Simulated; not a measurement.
# BaH2: field gradients at two levels of theory

Cell: an entry of the Crystallography Open Database (COD), ions relaxed with PBE at fixed cell.

Space group Pnma (No. 62); a = 6.7920, b = 4.1680, c = 7.8580 Å.

| site | Wyckoff | site symmetry | x | y | z |
| --- | --- | --- | --- | --- | --- |
| Ba | 4c | .m. | 0.2606 | 0.2500 | 0.8882 |
| H5 | 4c | .m. | 0.0279 | 0.2500 | 0.1812 |
| H9 | 4c | .m. | 0.6459 | 0.2500 | 0.9282 |

One atom of each set is listed.

First run. Level of theory: DFT, PBE, plane waves and PAW, scalar-relativistic, 420 eV cutoff, Γ-centred 4×7×4 k-points, Fermi–Dirac smearing 0.02 eV.

| site | V_zz (10²¹ V/m²) | η |
| --- | --- | --- |
| Ba | 5.16 | 0.81 |
| H5 | -0.026 | 0.38 |
| H9 | 0.056 | 0.56 |

Second run. The same atoms and settings, except that the functional is r2SCAN and the cutoff is 500 eV.

(1) What does the second run give?

## Answers

(1) 

```csv
site,V_zz,η,change of V_zz
Ba,5.31,0.77,+0.15
H5,-0.026,0.38,0.00
H9,0.057,0.57,0.00
```

The largest change of V_zz is on Ba, from 5.16 to 5.31. In per cent, |V_zz| changes by +3 on Ba (all sites that start above 0.5).

Without spin–orbit coupling (the program notes it for Ba) the gradients can shift by some per cent, and by up to a factor of two, as the program warns.

Time and hardware: of two timed runs behind this (inputs of 12 atoms), the shorter took 93 s of wall time and the longer 1.9 min, on one thread of Arm Neoverse N1. Launch command: `dft run input.yaml --threads 1 --pin off --max-ram 2560MiB --backend cpu --events-out ev --progress --plain --runs-dir out`. The hosts were shared, and the program was a development build.
